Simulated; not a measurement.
The system is TaGa3.

```xyz
4
Lattice="-1.8950 1.8950 4.4700 1.8950 -1.8950 4.4700 1.8950 1.8950 -4.4700" Properties=species:S:1:pos:R:3 pbc="T T T"
Ta    0.0000    0.0000    0.0000
Ga    1.8950    0.0000    2.2350
Ga    0.0000    1.8950    2.2350
Ga    0.0000    0.0000    4.4700
```

- Program: an electronic-structure code
- Task: relaxation of cell and atoms
- Functional: LDA
- Potentials or basis: built-in PAW
- Cutoff: 420 eV (not typed: the program's choice for these potentials)
- k mesh: 10 × 10 × 10
- Occupations: fermi-dirac, width 0.05 eV
- Spin: no spin polarisation

At the start: volume 16.05 Å³/atom.

Q: How do energy, volume and symmetry change on relaxing?

A: It ends after 5 steps and the volume is 14.96 Å³/atom (-6.8 %); space group I4/mmm (No. 139, to 0.05 Å).

Step by step:
```
step  energy change (eV)  largest force (eV/Å)  volume (Å³)
   1              0.0000                0.0000        64.21
   2             -0.1407                0.0000        58.90
   3             -0.1476                0.0000        59.99
   4             -0.1479                0.0000        59.85
   5             -0.1468                0.0000        59.85
```

Final structure:
```yaml
crystal:
  lattice:
    - [-1.86920, 1.86920, 4.28218]
    - [1.86920, -1.86920, 4.28218]
    - [1.86920, 1.86920, -4.28218]
  atoms:
    - { symbol: Ta, position: [0.00000, 0.00000, 0.00000] }
    - { symbol: Ga, position: [0.25000, 0.75000, 0.50000] }
    - { symbol: Ga, position: [0.75000, 0.25000, 0.50000] }
    - { symbol: Ga, position: [0.50000, 0.50000, 0.00000] }
```

Caveat: the plane-wave basis is chosen anew once the cell has moved, so the energies of steps on either side of that aren't comparable; the PAW data sets come from PBE, with cores solved anew for the run's functional, which leaves a small shift of forces and pressure.

Cost: the LDA cell relaxation behind this (4 atoms in its input) needed 29 s (wall time) on 2 threads of Intel Xeon Platinum 8375C (Ice Lake), with a peak memory of 0.54 GiB. The command was `dft run input.yaml --threads 2 --pin off --max-ram 5632MiB --backend cpu --events-out ev --progress --plain --runs-dir out`. The host was shared with other jobs. The program was a development build.
